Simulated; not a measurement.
InSe: equation of state with RPBE+D3(BJ)

InSe:

```
In Se
1.0
     2.00000    1.15470    8.44000
    -2.00000    1.15470    8.44000
     0.00000   -2.30940    8.44000
In Se
2 2
Direct
  0.88860 0.88860 0.88860
  0.00000 0.00000 0.00000
  0.17190 0.17190 0.17190
  0.38350 0.38350 0.38350
```

```json
{
 "Program": "unnamed code",
 "Task": "equation of state",
 "Functional": "RPBE",
 "Dispersion": "D3(BJ)",
 "Potentials or basis": "built-in PAW",
 "Cutoff": "420 eV",
 "Density cutoff": "1680 eV",
 "k mesh": "8 × 8 × 8",
 "Occupations": "fermi-dirac, width 0.05 eV",
 "Spin": "no spin polarisation"
}
```

The equilibrium volume is 26.74 Å³/atom (rough: see the caveat) and the bulk modulus at fixed shape and positions is 62 GPa (rough).

Energy against volume, from the lowest point:
| volume (Å³/atom) | energy (meV/atom) |
| --- | --- |
| 27.483 | 0.00 |
| 28.068 | 7.86 |
| 28.652 | 19.50 |
| 29.237 | 34.48 |
| 29.822 | 52.43 |
| 30.406 | 73.00 |
| 30.991 | 95.88 |

All runs of the series together: 2.6 min on 2 threads of Intel(R) Xeon(R) Processor @ 2.50GHz (Skylake/Cascade Lake) (shared host).

Caveat: the potentials were made for another functional, which shifts forces and pressure; the minimum lies near or beyond the end of the volumes run; the cell was scaled at fixed shape and fractional positions, which overstates the stiffness of a crystal with free parameters, most of all of layers and chains.
